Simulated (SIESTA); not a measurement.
The system is Cd2SeS.

```
CELL_PARAMETERS angstrom
4.29765 0.00000 0.00000
-2.14883 3.72188 0.00000
0.00000 0.00000 7.00787
ATOMIC_POSITIONS crystal
Cd 0.33333 0.66667 0.00964
Cd 0.00000 0.00000 0.49023
Se 0.33333 0.66667 0.62575
S 0.00000 0.00000 0.12238
```

The cell comes from a database or a generator and needn't be the stable form of this composition.

Base run:

```yaml
Program: SIESTA 5.4.2
Functional: LDA
Potentials_or_basis: PseudoDojo 0.4 standard (LDA files)
Basis: DZP (energy shift 0.003 Ry; two zetas on semicore shells)
Grid_cutoff: 800 Ry
Energy_shift: 0.003 Ry
k_mesh: 7 × 7 × 4
Occupations: fermi-dirac, width 0.05 eV
Spin: no spin polarisation
```

Its results: band gap on the k mesh 0.63 eV, direct; pressure -4.7 GPa; largest force 0.055 eV/Å.

Task: The run is repeated on the same cell with these changes: functional from LDA to PBEsol; potentials or basis from PseudoDojo 0.4 standard (LDA files) to PseudoDojo 0.4 standard (PBEsol files). What comes out?

Result: Band gap on the k mesh 0.77 eV, direct; pressure -2.8 GPa; largest force 0.065 eV/Å.

Caveats: the basis of atomic orbitals isn't converged, which shifts pressures, moduli and gaps.

Not every run made on this cell is shown here.

Wall time of the runs with 4 atoms in the input: LDA band structure, 46 s; PBEsol band structure, 50 s. They ran on one thread of Arm Neoverse V1. Launch command of the longer: `siesta Cd2SeS.fdf > Cd2SeS.out 2>&1`. This isn't a like-for-like benchmark. The hosts were shared, so the times are rough.
